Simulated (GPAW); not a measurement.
WO3:

```
CELL_PARAMETERS angstrom
3.80620 0.00000 0.00000
0.00000 3.80620 0.00000
0.00000 0.00000 3.80620
ATOMIC_POSITIONS crystal
W 0.00000 0.00000 0.00000
O 0.50000 0.00000 0.00000
O 0.00000 0.50000 0.00000
O 0.00000 0.00000 0.50000
```

The cell comes from a database or a generator and needn't be the stable form of this composition.

Base run:

* Program: GPAW 26.7.0
* Functional: LDA
* Potentials or basis: the program's PAW data sets (release 1.2.1) made for this functional
* Cutoff: 600 eV
* Basis: pw
* k mesh: 6 × 6 × 6
* Occupations: fermi-dirac, width 0.05 eV
* Spin: no spin polarisation

Its results: band gap on the k mesh 0.50 eV, indirect (least direct gap 1.57 eV); pressure -13.3 GPa.

The run is repeated on the same cell with these changes: cutoff from 600 eV to 800 eV; k mesh from 6 × 6 × 6 to 7 × 7 × 7. What comes out?

Band gap on the k mesh 0.56 eV, indirect (least direct gap 1.58 eV); pressure -8.2 GPa.

Caveats: spin-orbit coupling is left out, which moves the levels of the heavy elements; the cutoff is short for stress and forces, so pressures can be off by a GPa or more (some runs).

A k mesh can miss the band edges.

Wall times with 4 atoms in the input: LDA single point, 44 s on one thread of Intel Xeon at 2.5 GHz (Skylake/Cascade Lake); LDA band structure, 54 s on one thread of Intel Xeon 6975P-C (Granite Rapids). The times give a sense of scale, and aren't a controlled comparison. The hosts were shared, so the times are rough.
